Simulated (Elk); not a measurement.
**O K-edge absorption of YbO**

```
Yb O
1.0
     0.00000    2.43000    2.43000
     2.43000    0.00000    2.43000
     2.43000    2.43000    0.00000
Yb O
1 1
Direct
  0.00000 0.00000 0.00000
  0.50000 0.50000 0.50000
```

Atoms are numbered in the order listed.

The geometry is COD entry 9008772, unchecked; take it as a test cell.

Semilocal functionals without a Hubbard term describe localised f shells poorly; where the shell is localised, the real material differs.

Spin–orbit coupling is left out, though it moves levels of the heavy atoms by tenths of an eV or more.

Theory: Elk 11.2.3 with local patches, DFT, PBE, all-electron APW+lo, Dirac cores, scalar-relativistic bands.

Sampling and basis: a Γ-centred 10×10×10 k mesh, Fermi–Dirac smearing of 0.272 eV, R·Kmax = 8 on the mean sphere radius, lmax = 10, no spin polarisation; no run of a second program bears this one out, and levels, gaps and moments can depend on Elk's basis and start.

The O 1s shell is put among the bands by a local orbital, and Im ε is summed over dipole transitions between independent particles: no core hole and no many-body shifts, Lorentzian width 0.27 eV, then smoothed by a Gaussian of σ = 0.45 eV. The mean is that of the xx, yy and zz components. Energies count from the threshold (the core level to the lowest empty state), 508 eV on the Kohn–Sham scale; measured edges lie higher. Heights depend on the basis, and the smearing of the occupations adds weight just under the threshold. Peak positions grow less certain, by 1 to 2 eV, past some 12 eV over an onset, and fine ripples come from the finite k mesh.

**Question.** Where do the distinct peaks (prominence of 5 units or more within the range shown) of the orientation-averaged spectrum lie (height, with the largest as 100)?

**Answer.** 2.8 eV (88), 5.6 eV (59), 8.3 eV (100), 13.9 eV (35).

**Question.** Tabulate the spectrum, scaled to 100 at the maximum of the mean.

**Answer.** 
```tsv
E − threshold (eV)	mean
-1.4	3
-0.4	8
0.5	22
1.5	51
2.4	86
3.4	73
4.3	45
5.3	58
6.3	53
7.2	67
8.2	99
9.1	69
10.1	38
11.0	23
12.0	17
12.9	25
13.9	35
14.8	23
15.8	10
16.7	8
17.7	12
```

Cost: the Elk run behind this (2 atoms in its input) took 2 min on one thread (processor not recorded).
